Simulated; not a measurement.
The system is Te2Au.

```
CELL_PARAMETERS angstrom
3.59735 -2.20730 0.00000
3.59735 2.20730 0.00000
-0.00336 0.00000 5.07030
ATOMIC_POSITIONS crystal
Au 0.00000 0.00000 0.00000
Te 0.31065 0.31065 0.71167
Te 0.68935 0.68935 0.28833
```

Base run:

| Item | Value |
| --- | --- |
| Program | unnamed code |
| Functional | PBEsol |
| Potentials or basis | built-in PAW |
| Cutoff | 420 eV (not typed: the program's choice for these potentials) |
| k mesh | 7 × 7 × 5 |
| Occupations | fermi-dirac, width 0.05 eV |
| Spin | no spin polarisation |
| Hubbard terms | Au d U = 1 eV |

Its results: band gap on the k mesh none (metal or under the smearing width); pressure -2.2 GPa; largest force 0.156 eV/Å.

**Question.** After a change of settings the same cell gave: band gap on the k mesh none (metal or under the smearing width); pressure -1.5 GPa; largest force 0.300 eV/Å. Which change was it?
A. hubbard terms from Au d U = 1 eV to Au d U = 8 eV
B. hubbard terms from Au d U = 1 eV to Au d U = 4 eV
C. hubbard terms from Au d U = 1 eV to none; hubbard projectors from ortho-atomic (the default) to none

**Answer.** B.

Caveats: U without spin polarisation on a metal has little footing; the PAW data sets come from PBE, with cores solved anew for the run's functional, which leaves a small shift of forces and pressure; the U is typed as a test and isn't derived for this compound; the density of states is complete only up to the lowest level of the last band computed.

Cost: 8 timed runs behind this (inputs of 3 atoms) took 16 to 21 s of wall time each (median 20 s), on 2 threads of Arm Neoverse V2. Launch command: `dft run input.yaml --threads 2 --pin off --max-ram 5632MiB --backend cpu --events-out ev --progress --plain --runs-dir out`. The hosts were shared, and the program was a development build.
